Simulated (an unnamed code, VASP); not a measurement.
**One calculation of CsI, two programs**

INCAR

```
PREC     = Accurate       # precision mode
ENCUT    = 520            # plane-wave cutoff, eV
EDIFF    = 1E-7           # SCF threshold, eV
ISMEAR   = 0              # smearing method
SIGMA    = 0.1            # smearing width, eV
LREAL    = F              # projectors in reciprocal space
LASPH    = T              # aspherical terms in the spheres
NELM     = 100            # most SCF steps
ALGO     = Fast           # electronic algorithm
ISIF     = 2              # what is computed and relaxed
LWAVE    = F              # write WAVECAR
LCHARG   = T              # write CHGCAR
GGA      = CA             # functional
LELF     = T              # ELF
LVHAR    = T            
NBANDS   = 24             # bands
```

Contents of KPOINTS:

```
Automatic mesh
0
Gamma
  4 4 4
```

The input POSCAR:

```
CsI
1.0
    5.5254198900      0.0000000000      0.0000000000
    0.0000000000      7.8330533400      0.0000000000
    0.0000000000      0.0000000000      5.4913686400
Cs I
2 2
Direct
    0.0000000000      0.0000000000      0.2418158700
    0.5000000000      0.5000000000      0.7581841300
    0.0000000000      0.5000000000      0.2623462500
    0.5000000000      0.0000000000      0.7376537500
```

Input for the unnamed code:

```yaml
crystal:
  lattice:
    - [5.52541989, 0.0, 0.0]
    - [0.0, 7.83305334, 0.0]
    - [0.0, 0.0, 5.49136864]
  atoms:
    - { symbol: Cs, position: [0.0, 0.0, 0.24181587] }
    - { symbol: Cs, position: [0.5, 0.5, 0.75818413] }
    - { symbol: I, position: [0.0, 0.5, 0.26234625] }
    - { symbol: I, position: [0.5, 0.0, 0.73765375] }
basis:
  ecutwfc: 420
kpoints:
  mp_grid: { grid: [4, 4, 4] }
hamiltonian:
  xc: lda
scf:
  occupations: { method: gaussian, width: 0.1 }
output:
  forces: true
  stress: true
  eigenvalues: true
```

The cell comes from a database or a generator and needn't be the stable form of this composition.

Alike in both runs: task single point; functional LDA; k mesh 4 × 4 × 4; occupations gaussian, width 0.1 eV; no spin polarisation.

|  | VASP | unnamed code |
| --- | --- | --- |
| version | VASP 6.6.1 | unnamed code |
| potentials or method | VASP PAW LDA potentials, release 64 (Cs_sv, I) | scalar-relativistic, plane waves, PAW |
| plane-wave cutoff (eV) | 520 | 420 |
| valence electrons in the cell | 32 | 52 |

VASP gave:

```
gap on the k mesh at the Fermi level (eV)       : 3.54
least direct gap on the mesh (eV)               : 3.54
pressure (GPa)                                  : -1.2
largest component of the traceless stress (GPa) : 0.05
rms of the force components (eV/Å)              : 0.010
```

Q: Estimate the unnamed code's values.

A: gap on the k mesh at the Fermi level (eV): 3.54; least direct gap on the mesh (eV): 3.54; pressure (GPa): -1.3; largest component of the traceless stress (GPa): 0.05; rms of the force components (eV/Å): 0.010.

Atom by atom the forces differ by 0.000 eV/Å (rms over components). The two sets of potentials don't hold the same shells in valence.

Caveats: spin-orbit coupling is left out, which moves the levels of the heavy elements. LDA gaps usually lie below the measured ones, often by a third to a half. A k mesh can miss the band edges.

Run times:

|  | unnamed code | VASP |
| --- | --- | --- |
| wall time | 5.6 s | not given |
| run on | 1 thread | 1 core |
| processor | not recorded | AMD EPYC 7R43 (Zen 3) |
| launch command | `dft run input.yaml --threads 1 --pin off --max-ram 1228MiB --backend cpu --events-out ev --progress --plain --runs-dir out` | `mpirun -np 1 vasp_std > vasp.out` |

Each run was timed once on a shared host, so it is rough. A time includes anything else that the run computed. The unnamed code was a development build. These times show the scale of the cost.
